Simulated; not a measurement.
**Regular-solution view of (Ti,Sc) in the structure of TiAl$_{3}$**

Method: DFT r2SCAN, scalar-relativistic, plane waves, PAW. Run with 500 eV cutoff, 6×6×6 k-mesh, Gaussian smearing of 0.10 eV, no spin polarisation.

Starting point, cell and atoms relaxed:

```
Ti Al
1.0
    -3.95567    3.95567    3.95567
     3.95567   -3.95567    3.95567
     3.95567    3.95567   -3.95567
Ti Al
4 12
Direct
  0.00000 0.00000 0.00000
  0.50000 0.50000 0.00000
  0.50000 0.00000 0.50000
  0.00000 0.50000 0.50000
  0.25000 0.25000 0.50000
  0.75000 0.75000 0.50000
  0.75000 0.25000 0.00000
  0.25000 0.75000 0.00000
  0.25000 0.50000 0.25000
  0.75000 0.00000 0.25000
  0.75000 0.50000 0.75000
  0.25000 0.00000 0.75000
  0.50000 0.25000 0.25000
  0.00000 0.75000 0.25000
  0.00000 0.25000 0.75000
  0.50000 0.75000 0.75000
```

Sc takes some of the 4 Ti sites (atoms counted from 1 above); cell and atoms relax within the symmetry of each ordered start. Mixing energies are taken at zero smearing, per mixed site, over the two end members in this structure (Pm-3m (221); 15.47 and 17.05 Å³/atom), which needn't be the usual structure of either.

The lowest cell of each fraction:

```json
{"x(Sc)": "0.250", "sites with Sc": "1", "ΔH (meV/site)": "8.9"}
{"x(Sc)": "0.500", "sites with Sc": "1 2", "ΔH (meV/site)": "-6.0"}
{"x(Sc)": "0.750", "sites with Sc": "1 3 4", "ΔH (meV/site)": "-8.4"}
```

**Question.** Read these as a regular solution, ΔH = Ω x(1 − x). What Ω does each fraction give, and does one Ω describe them?

**Answer.**
| x(Sc) | x(1 − x) | Ω (meV) | ideal entropy (k_B/site) |
| --- | --- | --- | --- |
| 0.250 | 0.1875 | 48 | 0.562 |
| 0.500 | 0.2500 | -24 | 0.693 |
| 0.750 | 0.1875 | -45 | 0.562 |

A least-squares fit gives Ω = -11 meV. The values spread by 92 meV, so the parabola is a rough summary: ordered cells differ in their arrangement as well as their fraction, and the curve can be lopsided.

**Question.** What does that say about mixing at finite temperature?

**Answer.** Nothing firm: per atom of the cell the mixing energies stay under 2.2 meV, within what the k mesh leaves open in a metal, so the mixing is near ideal at this accuracy. The estimate takes small ordered cells for a random alloy and leaves out vibrations, short-range order, melting and other structures, so it gives a scale, not a phase diagram.

Cost: 5 runs of about 23 core-minutes in all, on Intel Xeon Processor @ 2.50GHz (Skylake/Cascade Lake) (shared hosts).